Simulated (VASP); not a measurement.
# InGaP2 (R3m) in VASP: a series of runs

Runs on InGaP2. Level: PBE. Tasks: single point.

Everything below comes from runs of VASP 6.6.1. Logs are shortened: lines on timing, memory, paths and dates and some standing lists are left out, and cuts for length are marked.

## 1. Starting point

The structure is trigonal, space group R3m (No. 160). Conventional cell: a = 4.055 Å, b = 4.055 Å, c = 19.903 Å, α = 90.00°, β = 90.00°, γ = 120.00°. In (site symmetry 3m) is surrounded by 4 P at 2.52 to 2.58 Å. Ga (site symmetry 3m) has 4 P at 2.38 to 2.45 Å as nearest neighbours. Around P (site symmetry 3m) lie 1 Ga at 2.38 Å and 3 In at 2.52 Å. P (site symmetry 3m) is surrounded by 3 Ga at 2.45 Å and 1 In at 2.58 Å.

The cell comes from a database or a generator and needn't be the stable form of this composition.

## 2. Single point, PBE

Input file INCAR:

```
PREC = Accurate
ENCUT = 520
EDIFF = 1E-6
ISMEAR = 0
SIGMA = 0.1
LREAL = False
LASPH = True
NELM = 100
ALGO = Normal
ISIF = 2
LWAVE = False
LCHARG = True
GGA = PE
LELF = True
LVHAR = True
NBANDS = 26
```

Input file KPOINTS:

```
Automatic mesh
0
Gamma
  6 6 6
```

Input file POSCAR:

```
InGaP2
1.0
    2.0273717651      1.1705036343      6.6343427726
   -2.0273717651      1.1705036343      6.6343427726
    0.0000000000     -2.3410072687      6.6343427726
In Ga P
1 1 2
Direct
    0.5002470000      0.5002470000      0.5002470000
    0.0002190000      0.0002190000      0.0002190000
    0.1195750000      0.1195750000      0.1195750000
    0.6299580000      0.6299580000      0.6299580000
```

Potentials or basis: VASP PAW PBE potentials, release 64 (In_d, Ga_d, P).

Command:

```
> cat potpaw_PBE.64/In_d/POTCAR potpaw_PBE.64/Ga_d/POTCAR potpaw_PBE.64/P/POTCAR > POTCAR
> mpirun -np 1 vasp_std > vasp.out
```

OUTCAR:

```text
PREC = Accurate
   ENCUT = 520
   EDIFF = 1E-6
   ISMEAR = 0
   LREAL = False
   LASPH = True
   NELM = 100
   ISIF = 2
   GGA = PE

 ion  position               nearest neighbor table
   1  0.500  0.500  0.500-   3 2.52   3 2.52   3 2.52   4 2.58
   2  0.000  0.000  0.000-   3 2.38   4 2.45   4 2.45   4 2.45
   3  0.120  0.120  0.120-   2 2.38   1 2.52   1 2.52   1 2.52
   4  0.630  0.630  0.630-   2 2.45   2 2.45   2 2.45   1 2.58

  LATTYP: Found a trigonal (rhomboedric) cell.
 ALAT       =     7.0352554365
 COS(alpha) =     0.8339124639

  Lattice vectors:

 A1 = (   2.0273717651,   1.1705036343,   6.6343427726)
 A2 = (  -2.0273717651,   1.1705036343,   6.6343427726)
 A3 = (   0.0000000000,  -2.3410072687,   6.6343427726)

Analysis of symmetry for initial positions (statically):
=====================================================================
 Subroutine PRICEL returns:
 Original cell was already a primitive cell.

 Routine SETGRP: Setting up the symmetry group for a
 trigonal (rhombohedral) supercell.

 Subroutine GETGRP returns: Found  6 space group operations
 (whereof  6 operations were pure point group operations)
 out of a pool of 12 trial point group operations.

The static configuration has the point symmetry C_3v.

Analysis of symmetry for dynamics (positions and initial velocities):
=====================================================================
 Subroutine PRICEL returns:
 Original cell was already a primitive cell.

 Routine SETGRP: Setting up the symmetry group for a
 trigonal (rhombohedral) supercell.

 Subroutine GETGRP returns: Found  6 space group operations
 (whereof  6 operations were pure point group operations)
 out of a pool of 12 trial point group operations.

The dynamic configuration has the point symmetry C_3v.

 Subroutine INISYM returns: Found  6 space group operations
 (whereof  6 operations are pure point group operations),
 and found     1 'primitive' translations

----------------------------------------------------------------------------------------

                                     Primitive cell

  volume of cell :      94.4616

  direct lattice vectors                    reciprocal lattice vectors
     2.027371765  1.170503634  6.634342773     0.246624723  0.142388850  0.050243610
    -2.027371765  1.170503634  6.634342773    -0.246624723  0.142388850  0.050243610
     0.000000000 -2.341007269  6.634342773     0.000000000 -0.284777700  0.050243610

  length of vectors
     7.035255436  7.035255436  7.035255436     0.289176000  0.289176000  0.289176000

  position of ions in fractional coordinates (direct lattice)
     0.500247000  0.500247000  0.500247000
     0.000219000  0.000219000  0.000219000
     0.119575000  0.119575000  0.119575000
     0.629958000  0.629958000  0.629958000

  ion indices of the primitive-cell ions
   primitive index   ion index
                 1           1
                 2           2
                 3           3
                 4           4

----------------------------------------------------------------------------------------

 KPOINTS: Automatic mesh

Automatic generation of k-mesh.
 Grid dimensions read from file:
 generate k-points for:    6    6    6

 Generating k-lattice:

  Cartesian coordinates                     Fractional coordinates (reciprocal lattice)
     0.041104121  0.023731475  0.008373935     0.166666667 -0.000000000 -0.000000000
    -0.041104121  0.023731475  0.008373935    -0.000000000  0.166666667 -0.000000000
     0.000000000 -0.047462950  0.008373935     0.000000000  0.000000000  0.166666667

  Length of vectors
     0.048196000  0.048196000  0.048196000

  Shift w.r.t. Gamma in fractional coordinates (k-lattice)
     0.000000000  0.000000000  0.000000000

 Subroutine IBZKPT returns following result:
 ===========================================

 Found     32 irreducible k-points:

 Following reciprocal coordinates:
            Coordinates               Weight
  0.000000  0.000000  0.000000      1.000000
  0.166667  0.000000 -0.000000      6.000000
  0.333333  0.000000  0.000000      6.000000
  0.500000  0.000000  0.000000      3.000000
  0.166667  0.166667 -0.000000      6.000000
  0.333333  0.166667  0.000000     12.000000
[... 16 lines left out ...]
  0.500000  0.500000  0.166667      6.000000
 -0.333333  0.500000  0.166667     12.000000
 [... further k-points ...]
   k-points           NKPTS =     32   k-points in BZ     NKDIM =     32   number of bands    NBANDS=     26
   number of dos      NEDOS =    301   number of ions     NIONS =      4
   total plane-waves  NPLWV = 157464
   dimension x,y,z NGX =    54 NGY =   54 NGZ =   54
   dimension x,y,z NGXF=   108 NGYF=  108 NGZF=  108
   ions per type =               1   1   2
   NGX,Y,Z   is equivalent  to a cutoff of  12.76, 12.76, 12.76 a.u.
   NGXF,Y,Z  is equivalent  to a cutoff of  25.52, 25.52, 25.52 a.u.
 SYSTEM =  unknown system
   PREC   = accura    normal or accurate (medium, high low for compatibility)
   ISTART =      0    job   : 0-new  1-cont  2-samecut
   ICHARG =      2    charge: 1-file 2-atom 10-const
   ISPIN  =      1    spin polarized calculation?
   LNONCOLLINEAR =      F non collinear calculations
   LSORBIT =      F    spin-orbit coupling
   LASPH  =      T    aspherical Exc in radial PAW
   ENCUT  =  520.0 eV  38.22 Ry    6.18 a.u.  13.08 13.08 13.08*2*pi/ulx,y,z
   NELM   =    100;   NELMIN=  2; NELMDL= -5     # of ELM steps
   EDIFF  = 0.1E-05   stopping-criterion for ELM
   LREAL  =      F    real-space projection
   EDIFFG = 0.1E-04   stopping-criterion for IOM
   NSW    =      0    number of steps for IOM
   IBRION =     -1    ionic relax: 0-MD 1-quasi-New 2-CG
   NFREE  =      0    steps in history (QN), initial steepest desc. (CG)
   ISIF   =      2    stress and relaxation
   ISYM   =      2    0-nonsym 1-usesym 2-fastsym
   POTIM  = 0.5000    time-step for ionic-motion
   TEBEG  =    0.0;   TEEND  =   0.0 temperature during run
   PSTRESS=    0.0 pullay stress
   NELECT =      36.0000    total number of electrons
   NUPDOWN=      -1.0000    fix difference up-down
   EMIN   =  10.00;   EMAX   =-10.00  energy-range for DOS
   EFERMI =   0.00;   METHOD = LEGACY
   ISMEAR =     0;   SIGMA  =   0.10  broadening in eV -4-tet -1-fermi 0-gaus
   EFERMI_NEDOS =   21; number of points for ismear=-14 and -15
   IALGO  =     38    algorithm
   IMIX   =      4    mixing-type and parameters
     AMIX     =   0.40;   BMIX     =  1.00
     AMIX_MAG =   1.60;   BMIX_MAG =  1.00
  volume/ion in A,a.u.               =      23.62       159.36
  Fermi-wavevector in a.u.,A,eV,Ry     =   1.186927  2.242966 19.167819  1.408795
  Thomas-Fermi vector in A             =   2.323089
   LORBIT       =      0    0 simple, 1 ext, 2 COOP (PROOUT), +10 PAW based schemes
   GGA     = PE    functional components
   LHFCALC =     F    Hartree Fock is set to
   AEXX    =    0.0000 exact exchange contribution
   IVDW    =     0    specifies the selected vdW correction
   LEPSILON=     F    determine dielectric tensor
   LRPA    =     F    only Hartree local field effects (RPA)
 non-spin polarized calculation
 Gauss-broadening in eV      SIGMA  =   0.10
  energy-cutoff  :      520.00
  volume of cell :       94.46
 maximum number of plane-waves:      2574
 NGX is ok and might be reduce to    54
   NGX = 27   NGY = 27   NGZ = 27

 number of electron      35.9999996 magnetization

 Free energy of the ion-electron system (eV)
  ---------------------------------------------------
  ext. energy  EPLUGINS =         0.00000000
  ---------------------------------------------------
  free energy    TOTEN  =       -17.37607168 eV

  energy without entropy =      -17.37607124  energy(sigma->0) =      -17.37607146

 E-fermi :   4.9176     XC(G=0):  -9.3618

 val. band max:        4.6389470992   @ k =   0.0000   0.0000   0.0000
 cond. band min:       5.1840518529   @ k =   0.0000   0.0000   0.0000
 fundamental gap:      0.5451047537
 Fermi energy:         4.9175623032

 k-point     1 :       0.0000    0.0000    0.0000
  band No.  band energies     occupation
      1     -10.0648      2.00000
      2     -10.0066      2.00000
      3     -10.0066      2.00000
      4      -9.9484      2.00000
      5      -9.9484      2.00000
      6      -9.5678      2.00000
[... 18 lines left out ...]
     25       9.4454      0.00000
     26      12.1468      0.00000

 k-point     2 :       0.1667    0.0000   -0.0000
  band No.  band energies     occupation
      1     -10.0625      2.00000
      2     -10.0143      2.00000
      3     -10.0004      2.00000
      4      -9.9512      2.00000
      5      -9.9475      2.00000
      6      -9.5829      2.00000
[... 18 lines left out ...]
     25      10.2106      0.00000
     26      12.0194      0.00000

 k-point     3 :       0.3333    0.0000    0.0000
  band No.  band energies     occupation
      1     -10.0628      2.00000
      2     -10.0254      2.00000
      3      -9.9892      2.00000
      4      -9.9562      2.00000
      5      -9.9441      2.00000
      6      -9.6310      2.00000
[... 18 lines left out ...]
     25      11.5345      0.00000
     26      11.8494      0.00000

 k-point     4 :       0.5000    0.0000    0.0000
  band No.  band energies     occupation
      1     -10.0660      2.00000
      2     -10.0281      2.00000
      3      -9.9846      2.00000
      4      -9.9586      2.00000
      5      -9.9415      2.00000
      6      -9.6553      2.00000
[... 18 lines left out ...]
     25      11.1923      0.00000
     26      11.4825      0.00000
[... 496 lines left out ...]
      1     -10.0620      2.00000
      2     -10.0317      2.00000
      3      -9.9876      2.00000
      4      -9.9564      2.00000
      5      -9.9450      2.00000
      6      -9.6395      2.00000
[... 18 lines left out ...]
     25      11.5682      0.00000
     26      11.8766      0.00000

 k-point    23 :       0.5000    0.5000    0.1667
  band No.  band energies     occupation
      1     -10.0651      2.00000
      2     -10.0266      2.00000
      3      -9.9896      2.00000
      4      -9.9569      2.00000
      5      -9.9444      2.00000
      6      -9.6298      2.00000
[... 18 lines left out ...]
     25      12.2069      0.00000
     26      12.5197      0.00000

 k-point    24 :      -0.3333    0.5000    0.1667
  band No.  band energies     occupation
      1     -10.0630      2.00000
      2     -10.0328      2.00000
      3      -9.9874      2.00000
      4      -9.9568      2.00000
      5      -9.9451      2.00000
      6      -9.6390      2.00000
[... 18 lines left out ...]
     25      12.0908      0.00000
     26      12.4951      0.00000

 [... further k-points ...]

------------------------ aborting loop because EDIFF is reached ----------------------------------------

  FORCE on cell =-STRESS in cart. coord.  units (eV):
  Direction    XX          YY          ZZ          XY          YZ          ZX
  --------------------------------------------------------------------------------------
  -------------------------------------------------------------------------------------
  Total        0.0389310      0.0389310      0.0022050      0.0000000     -0.0000000      0.0000000
  in kB        0.6603138      0.6603138      0.0373985      0.0000000     -0.0000000      0.0000000
  external PRESSURE =       0.4526754 kB  Pullay stress =       0.0000000 kB

 VOLUME and BASIS-vectors are now :
 -----------------------------------------------------------------------------
  energy-cutoff  :      520.00
  volume of cell :       94.46
      direct lattice vectors                 reciprocal lattice vectors
     2.027371765  1.170503634  6.634342773     0.246624723  0.142388850  0.050243610
    -2.027371765  1.170503634  6.634342773    -0.246624723  0.142388850  0.050243610
     0.000000000 -2.341007269  6.634342773     0.000000000 -0.284777700  0.050243610

 POSITION                                       TOTAL-FORCE (eV/Angst)
 -----------------------------------------------------------------------------------
      0.00000     -0.00000      9.95643         0.000000     -0.000000      0.058235
      0.00000     -0.00000      0.00436         0.000000      0.000000     -0.002994
      0.00000     -0.00000      2.37990         0.000000      0.000000     -0.006251
      0.00000     -0.00000     12.53807         0.000000      0.000000     -0.048990
 -----------------------------------------------------------------------------------
    total drift:                               -0.000000      0.000000      0.000360

  FREE ENERGIE OF THE ION-ELECTRON SYSTEM (eV)
  ---------------------------------------------------
  free  energy   TOTEN  =       -17.3760716753 eV

  energy  without entropy=      -17.3760712358  energy(sigma->0) =      -17.37607146
```

It took 2 min on 1 thread of Intel Xeon 6975P-C (Granite Rapids), shared host; peak memory 0.4 GiB.

Results:

```yaml
Free_energy: -17.3761 eV
Pressure: 0.0 GPa
Largest_force: 0.058 eV/Å
Band_gap_on_the_k_mesh: 0.55 eV, direct
```

Forces in eV/Å, atoms in the order of the input:
```
In   0.000  0.000  0.058
Ga   0.000  0.000 -0.003
P    0.000  0.000 -0.006
P    0.000  0.000 -0.049
```

Caveat: spin-orbit coupling is left out, which moves the levels of the heavy elements. A k mesh can miss the band edges.

## 3. Single point, PBE (strained and moved within the space group)

Input file INCAR:

```
SYSTEM = InGaP2
PREC = Accurate
ENCUT = 520
EDIFF = 1E-6
ISMEAR = 0
SIGMA = 0.05
LREAL = .FALSE.
LASPH = .TRUE.
NELM = 100
ALGO = Fast
ISIF = 2
LWAVE = .FALSE.
LCHARG = .FALSE.
GGA = PE
NBANDS = 26
```

Input file KPOINTS:

```
regular mesh
0
G
  12 12 12
  0 0 0
```

Input file POSCAR:

```
InGaP2
1.0
    1.9267938518      1.1124349490      6.7032735940
   -1.9267938518      1.1124349490      6.7032735940
    0.0000000000     -2.2248698981      6.7032735940
In Ga P
1 1 2
Direct
    0.5034607868      0.5034607868      0.5034607868
    0.0025554626      0.0025554626      0.0025554626
    0.1151933983      0.1151933983      0.1151933983
    0.6287893523      0.6287893523      0.6287893523
```

Potentials or basis: VASP PAW PBE potentials, release 64 (In_d, Ga_d, P).

Command:

```
> cat potpaw_PBE.64/In_d/POTCAR potpaw_PBE.64/Ga_d/POTCAR potpaw_PBE.64/P/POTCAR > POTCAR
> mpirun -np 1 vasp_std > vasp.out
```

Wall time 38 min (1 thread of Intel Xeon Platinum 8488C (Sapphire Rapids), shared host); peak memory 0.71 GiB.

Results (log left out):

```
Free energy            : -17.1200 eV
Pressure               : 7.0 GPa
Largest force          : 0.899 eV/Å
Band gap on the k mesh : 0.76 eV, direct
```

Forces on the atoms (eV/Å):
```
In   0.000  0.000 -0.266
Ga   0.000  0.000 -0.684
P    0.000  0.000  0.899
P    0.000  0.000  0.051
```

Stress tensor (GPa, compression positive):
```
8.25 0.00 0.00
0.00 8.25 0.00
0.00 0.00 4.60
```

Levels at points of the mesh, in eV from the valence-band top:
```csv
k point,band 15,band 16,band 17,band 18,band 19,band 20,band 21,band 22
"(0.00, 0.00, 0.00)",-1.35,-0.94,0.00,0.00,0.76,1.90,3.59,3.71
"(0.50, 0.00, 0.00)",-3.85,-3.68,-2.55,-1.71,1.85,2.87,3.64,3.99
"(0.50, 0.50, 0.00)",-3.28,-2.87,-1.84,-1.15,0.86,1.03,1.88,4.18
"(0.50, 0.50, 0.50)",-1.17,-1.17,-0.35,-0.35,1.62,2.95,4.18,4.18
```

Caveat: spin-orbit coupling is left out, which moves the levels of the heavy elements. A k mesh can miss the band edges.
